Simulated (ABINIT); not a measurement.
# Ta2Se (P4/nmm) in ABINIT: equation of state

How stiff is Ta2Se in PBEsol, and what volume does it want? The cell is scaled to several volumes.

Program: ABINIT 10.8.3 (patched build). These are calculated values, not measurements. Logs are shortened: lines on timing, memory, paths and dates and some standing lists are left out, and cuts for length are marked. The log counts tension as positive stress, the text compression.

### 1 The structure

Symmetry: P4/nmm, No. 129, tetragonal system. Conventional cell: a = 3.375 Å, b = 3.375 Å, c = 9.832 Å, α = 90.00°, β = 90.00°, γ = 90.00°. Ta (site symmetry 4mm) has 9 Ta at 2.83 to 3.17 Å and 1 Se at 2.84 Å as nearest neighbours. Around Ta (site symmetry 4mm) lie 4 Se at 2.67 Å and 4 Ta at 2.90 Å. Se (site symmetry 4mm) is surrounded by 5 Ta at 2.67 to 2.84 Å.

### 2 Equation of state, PBEsol

Contents of run.abi:

```
ndtset 7
getwfk -1
scalecart1 3*0.9795861087
scalecart2 3*0.9864848297
scalecart3 3*0.9932883884
scalecart4 3*1.0000000000
scalecart5 3*1.0066227096
scalecart6 3*1.0131594038
scalecart7 3*1.0196128224

pp_dirpath "./"
pseudos "Ta.GGA_PBE-JTH.xml, Se.GGA_PBE-JTH.xml"

acell 6.3778256706 6.3778256706 18.5797872573
rprim
     1.0000000000     0.0000000000     0.0000000000
     0.0000000000     1.0000000000     0.0000000000
     0.0000000000     0.0000000000     1.0000000000
ntypat 2
znucl 73 34
natom 6
typat 1 1 1 1 2 2
xred
     0.0000000000     0.5000000000     0.9224000000
     0.5000000000     0.0000000000     0.0776000000
     0.0000000000     0.5000000000     0.2447000000
     0.5000000000     0.0000000000     0.7553000000
     0.0000000000     0.5000000000     0.6335000000
     0.5000000000     0.0000000000     0.3665000000

ecut 517.016339 eV
pawecutdg 38.0
pawxcdev 0

kptopt 1
ngkpt 8 8 3
nshiftk 1
shiftk 0.0 0.0 0.0

ixc -116133

nband 39
occopt 3
tsmear 0.00183747

nstep 100
tolvrs 1.0e-9

iomode 3
prtwf 1
prtden 0
prteig 0
prtebands 0
prtvol 2
```

Potentials or basis: JTH PAW PBE v2.0.

Command:

```
$ abinit run.abi > log 2>&1
```

run.abo:

```text
.Version 10.8.3 of ABINIT
 DATASET    1 : space group P4/n m m (#129); Bravais tP (primitive tetrag.)
================================================================================
 Values of the parameters that define the memory need for DATASET  1.
     intxc =       0    ionmov =       0      iscf =      17    lmnmax =      18
     lnmax =       6     mgfft =      72  mpssoang =       3    mqgrid =    5051
     natom =       6  nloc_mem =       2    nspden =       1   nspinor =       1
    nsppol =       1      nsym =      16    n1xccc =       1    ntypat =       2
    occopt =       3   xclevel =       2
       mpw =        2840          nfft =       52488          nkpt =          30
 PAW method is used; the additional fine FFT grid is defined by:
   mgfftf=       108    nfftf =    139968
================================================================================
================================================================================
[... 71 lines left out ...]
 DATASET    7 : space group P4/n m m (#129); Bravais tP (primitive tetrag.)
================================================================================
 Values of the parameters that define the memory need for DATASET  7.
     intxc =       0    ionmov =       0      iscf =      17    lmnmax =      18
     lnmax =       6     mgfft =      80  mpssoang =       3    mqgrid =    5257
     natom =       6  nloc_mem =       2    nspden =       1   nspinor =       1
    nsppol =       1      nsym =      16    n1xccc =       1    ntypat =       2
    occopt =       3   xclevel =       2
       mpw =        3199          nfft =       58320          nkpt =          30
 PAW method is used; the additional fine FFT grid is defined by:
   mgfftf=       108    nfftf =    172800
================================================================================
================================================================================

--------------------------------------------------------------------------------
------------- Echo of variables that govern the present computation ------------
--------------------------------------------------------------------------------
 -outvars: echo values of preprocessed input variables --------
            acell      6.3778256706E+00  6.3778256706E+00  1.8579787257E+01 Bohr
              amu      1.80947900E+02  7.89600000E+01
             ecut      1.90000000E+01 Hartree
           getwfk          -1
              ixc     -116133
           jdtset        1    2    3    4    5    6    7
         kptrlatt        8    0    0      0    8    0      0    0    3
          kptrlen1     4.99810354E+01
          kptrlen2     5.03330262E+01
          kptrlen3     5.06801615E+01
          kptrlen4     5.10226054E+01
          kptrlen5     5.13605133E+01
          kptrlen6     5.16940324E+01
          kptrlen7     5.20233027E+01
            natom           6
            nband          39
           ndtset           7
            ngfft1         27      27      72
            ngfft2         27      27      72
            ngfft3         27      27      75
            ngfft4         27      27      75
            ngfft5         27      27      75
            ngfft6         27      27      75
            ngfft7         27      27      80
          ngfftdg1         36      36     108
          ngfftdg2         36      36     108
          ngfftdg3         36      36     108
          ngfftdg4         36      36     108
          ngfftdg5         36      36     108
          ngfftdg6         36      36     108
          ngfftdg7         40      40     108
             nkpt          30
            nstep         100
             nsym          16
           ntypat           2
           occopt           3
        pawecutdg      3.80000000E+01 Hartree
         pawxcdev           0
           prtden           0
        prtebands           0
           prteig           0
           prtvol           2
            rprim1     9.7958610870E-01  0.0000000000E+00  0.0000000000E+00
                       0.0000000000E+00  9.7958610870E-01  0.0000000000E+00
                       0.0000000000E+00  0.0000000000E+00  9.7958610870E-01
            rprim2     9.8648482970E-01  0.0000000000E+00  0.0000000000E+00
                       0.0000000000E+00  9.8648482970E-01  0.0000000000E+00
                       0.0000000000E+00  0.0000000000E+00  9.8648482970E-01
            rprim3     9.9328838840E-01  0.0000000000E+00  0.0000000000E+00
                       0.0000000000E+00  9.9328838840E-01  0.0000000000E+00
                       0.0000000000E+00  0.0000000000E+00  9.9328838840E-01
            rprim4     1.0000000000E+00  0.0000000000E+00  0.0000000000E+00
                       0.0000000000E+00  1.0000000000E+00  0.0000000000E+00
                       0.0000000000E+00  0.0000000000E+00  1.0000000000E+00
            rprim5     1.0066227096E+00  0.0000000000E+00  0.0000000000E+00
                       0.0000000000E+00  1.0066227096E+00  0.0000000000E+00
                       0.0000000000E+00  0.0000000000E+00  1.0066227096E+00
            rprim6     1.0131594038E+00  0.0000000000E+00  0.0000000000E+00
                       0.0000000000E+00  1.0131594038E+00  0.0000000000E+00
                       0.0000000000E+00  0.0000000000E+00  1.0131594038E+00
            rprim7     1.0196128224E+00  0.0000000000E+00  0.0000000000E+00
                       0.0000000000E+00  1.0196128224E+00  0.0000000000E+00
                       0.0000000000E+00  0.0000000000E+00  1.0196128224E+00
          spgroup         129
           tolvrs      1.00000000E-09
           tsmear      1.83747000E-03 Hartree
            typat      1  1  1  1  2  2
           useylm           1
           xangst1     0.0000000000E+00  1.6530515573E+00  8.8839024625E+00
                       1.6530515573E+00  0.0000000000E+00  7.4738815166E-01
                       0.0000000000E+00  1.6530515573E+00  2.3567768133E+00
                       1.6530515573E+00  0.0000000000E+00  7.2745138009E+00
                       0.0000000000E+00  1.6530515573E+00  6.1014226041E+00
                       1.6530515573E+00  0.0000000000E+00  3.5298680101E+00
           xangst2     0.0000000000E+00  1.6646931490E+00  8.9464672171E+00
                       1.6646931490E+00  0.0000000000E+00  7.5265162191E-01
                       0.0000000000E+00  1.6646931490E+00  2.3733743799E+00
                       1.6646931490E+00  0.0000000000E+00  7.3257444591E+00
                       0.0000000000E+00  1.6646931490E+00  6.1443917845E+00
                       1.6646931490E+00  0.0000000000E+00  3.5547270545E+00
           xangst3     0.0000000000E+00  1.6761741543E+00  9.0081689413E+00
                       1.6761741543E+00  0.0000000000E+00  7.5784248682E-01
                       0.0000000000E+00  1.6761741543E+00  2.3897429965E+00
                       1.6761741543E+00  0.0000000000E+00  7.3762684317E+00
                       0.0000000000E+00  1.6761741543E+00  6.1867682397E+00
                       1.6761741543E+00  0.0000000000E+00  3.5792431884E+00
           xangst4     0.0000000000E+00  1.6874999989E+00  9.0690367938E+00
                       1.6874999989E+00  0.0000000000E+00  7.6296319948E-01
                       0.0000000000E+00  1.6874999989E+00  2.4058903984E+00
                       1.6874999989E+00  0.0000000000E+00  7.4261095950E+00
[... 44 lines left out ...]
            xcart5     0.0000000000E+00  3.2100320789E+00  1.7251495735E+01
                       3.2100320789E+00  0.0000000000E+00  1.4513400575E+00
                       0.0000000000E+00  3.2100320789E+00  4.5765839185E+00
                       3.2100320789E+00  0.0000000000E+00  1.4126251874E+01
                       0.0000000000E+00  3.2100320789E+00  1.1848246475E+01
                       3.2100320789E+00  0.0000000000E+00  6.8545893180E+00
            xcart6     0.0000000000E+00  3.2308770270E+00  1.7363521573E+01
                       3.2308770270E+00  0.0000000000E+00  1.4607646076E+00
                       0.0000000000E+00  3.2308770270E+00  4.6063028283E+00
                       3.2308770270E+00  0.0000000000E+00  1.4217983352E+01
                       0.0000000000E+00  3.2308770270E+00  1.1925185295E+01
                       3.2308770270E+00  0.0000000000E+00  6.8991008851E+00
            xcart7     0.0000000000E+00  3.2514564164E+00  1.7474120233E+01
                       3.2514564164E+00  0.0000000000E+00  1.4700690916E+00
                       0.0000000000E+00  3.2514564164E+00  4.6356431278E+00
                       3.2514564164E+00  0.0000000000E+00  1.4308546197E+01
                       0.0000000000E+00  3.2514564164E+00  1.2001143937E+01
                       3.2514564164E+00  0.0000000000E+00  6.9430453876E+00
             xred      0.0000000000E+00  5.0000000000E-01  9.2240000000E-01
                       5.0000000000E-01  0.0000000000E+00  7.7600000000E-02
                       0.0000000000E+00  5.0000000000E-01  2.4470000000E-01
                       5.0000000000E-01  0.0000000000E+00  7.5530000000E-01
                       0.0000000000E+00  5.0000000000E-01  6.3350000000E-01
                       5.0000000000E-01  0.0000000000E+00  3.6650000000E-01
            znucl       73.00000   34.00000

================================================================================

 chkinp: Checking input parameters for consistency, jdtset=   1.

 chkinp: Checking input parameters for consistency, jdtset=   2.

 chkinp: Checking input parameters for consistency, jdtset=   3.

 chkinp: Checking input parameters for consistency, jdtset=   4.
[... 44 lines left out ...]
- pspini: atom type   2  psp file is ./Se.GGA_PBE-JTH.xml
 Pseudopotential format is: paw10
 basis_size (lnmax)=  4 (lmn_size=  8), orbitals=   0   0   1   1
 Spheres core radius: rc_sph= 2.21132333
 Shapefunction is BESSEL type: shapef(r,l)=aa(1,l)*jl(q(1,l)*r)+aa(2,l)*jl(q(2,l)*r)
 Radius for shape functions =  2.00656599
 Compensation charge density is not taken into account in XC energy/potential

   2.36816516E+04                                ecore*ucvol(ha*bohr**3)
--------------------------------------------------------------------------------

================================================================================

--- !BeginCycle
iteration_state: {dtset: 1, }
solver: {iscf: 17, nstep: 100, nline: 4, wfoptalg: 10, }
tolerances: {tolvrs: 1.00E-09, }
...

     iter   Etot(hartree)      deltaE(h)  residm     nres2
 ETOT  1  -251.83094002494    -2.518E+02 3.002E+00 6.665E+00
 ETOT  2  -255.40998655968    -3.579E+00 3.408E-02 4.550E+00
 ETOT  3  -255.39873222704     1.125E-02 1.922E-02 1.790E+00
 ETOT  4  -255.38527588327     1.346E-02 5.858E-03 7.097E-02
 ETOT  5  -255.38531953013    -4.365E-05 4.615E-03 2.953E-02
 ETOT  6  -255.38529993742     1.959E-05 3.611E-03 8.359E-03
 ETOT  7  -255.38530444264    -4.505E-06 3.639E-03 1.200E-03
 ETOT  8  -255.38529922843     5.214E-06 2.313E-03 9.574E-05
 ETOT  9  -255.38529985877    -6.303E-07 2.201E-03 1.904E-05
 ETOT 10  -255.38529982949     2.928E-08 1.008E-03 1.095E-06
 ETOT 11  -255.38529984029    -1.079E-08 1.592E-03 6.334E-08
[... 5312 lines left out ...]
 Cartesian components of stress tensor (hartree/bohr^3)
  sigma(1 1)=  4.07428747E-04  sigma(3 2)=  0.00000000E+00
  sigma(2 2)=  4.07428747E-04  sigma(3 1)=  0.00000000E+00
  sigma(3 3)=  3.47132057E-04  sigma(2 1)=  0.00000000E+00

-Cartesian components of stress tensor (GPa)         [Pressure= -1.1396E+01 GPa]
- sigma(1 1)=  1.19869676E+01  sigma(3 2)=  0.00000000E+00
- sigma(2 2)=  1.19869676E+01  sigma(3 1)=  0.00000000E+00
- sigma(3 3)=  1.02129777E+01  sigma(2 1)=  0.00000000E+00

== END DATASET(S) ==============================================================
================================================================================

 -outvars: echo values of variables after computation  --------
            acell      6.3778256706E+00  6.3778256706E+00  1.8579787257E+01 Bohr
           etotal1    -2.5538529984E+02
           etotal2    -2.5538888460E+02
           etotal3    -2.5539033129E+02
           etotal4    -2.5538985318E+02
           etotal5    -2.5538764525E+02
           etotal6    -2.5538389583E+02
           etotal7    -2.5537880392E+02
            fcart1    -0.0000000000E+00 -2.6305340889E-33  4.2016924469E-03
                      -0.0000000000E+00 -2.6305340889E-33 -4.2016924469E-03
                       8.0810007211E-30  8.0783701870E-30  2.7294267498E-03
                      -8.0810007211E-30 -8.0678480507E-30 -2.7294267498E-03
                      -0.0000000000E+00 -2.6305340889E-33 -1.1573997312E-02
                      -0.0000000000E+00 -2.6305340889E-33  1.1573997312E-02
            fcart2     8.0244883778E-30  8.0339573786E-30  3.6614197795E-03
                      -8.0244883778E-30 -8.0267739987E-30 -3.6614197795E-03
                      -0.0000000000E+00 -2.2856208758E-33  4.6512711593E-04
                      -0.0000000000E+00 -2.2856208758E-33 -4.6512711593E-04
                       8.0244883778E-30  8.0241618605E-30 -6.7677832299E-03
                      -8.0244883778E-30 -8.0267739987E-30  6.7677832299E-03
            fcart3    -0.0000000000E+00 -0.0000000000E+00  3.1430252021E-03
                      -0.0000000000E+00 -0.0000000000E+00 -3.1430252021E-03
                      -0.0000000000E+00 -0.0000000000E+00 -1.5977223533E-03
[... 53 lines left out ...]
                       0.0000000000E+00  0.0000000000E+00  0.0000000000E+00
           strten4     1.0094289376E-04  1.0094289376E-04  8.8176282806E-05
                       0.0000000000E+00  0.0000000000E+00  0.0000000000E+00
           strten5     2.1484027561E-04  2.1484027561E-04  1.8384714748E-04
                       0.0000000000E+00  0.0000000000E+00  0.0000000000E+00
           strten6     3.1659231723E-04  3.1659231723E-04  2.7000842165E-04
                       0.0000000000E+00  0.0000000000E+00  0.0000000000E+00
           strten7     4.0742874677E-04  4.0742874677E-04  3.4713205690E-04
                       0.0000000000E+00  0.0000000000E+00  0.0000000000E+00
           xangst1     0.0000000000E+00  1.6530515573E+00  8.8839024625E+00
                       1.6530515573E+00  0.0000000000E+00  7.4738815166E-01
                       0.0000000000E+00  1.6530515573E+00  2.3567768133E+00
                       1.6530515573E+00  0.0000000000E+00  7.2745138009E+00
                       0.0000000000E+00  1.6530515573E+00  6.1014226041E+00
                       1.6530515573E+00  0.0000000000E+00  3.5298680101E+00
           xangst2     0.0000000000E+00  1.6646931490E+00  8.9464672171E+00
                       1.6646931490E+00  0.0000000000E+00  7.5265162191E-01
                       0.0000000000E+00  1.6646931490E+00  2.3733743799E+00
```

Run time: 16 min. Hardware: 1 thread of Arm Neoverse V2, shared host; peak memory 0.27 GiB.

What came out:

```
Equilibrium volume                        : 18.38 Å³/atom
Bulk modulus at fixed shape and positions : 179 GPa
Pressure derivative of the bulk modulus   : 4.6
```

Energy against volume, from the lowest point:
```csv
volume (Å³/atom),energy (meV/atom)
17.546,22.82
17.919,6.56
18.292,0.00
18.665,2.17
19.039,12.18
19.412,29.19
19.785,52.28
```

Caveat: pressures at fixed basis lie under the slope of the energies; the cell was scaled at fixed shape and fractional positions, which overstates the stiffness of a crystal with free parameters, most of all of layers and chains; the PAW data sets were made with another functional, which shifts forces and pressure a little. Spin-orbit coupling is left out, which matters for the levels of Ta.
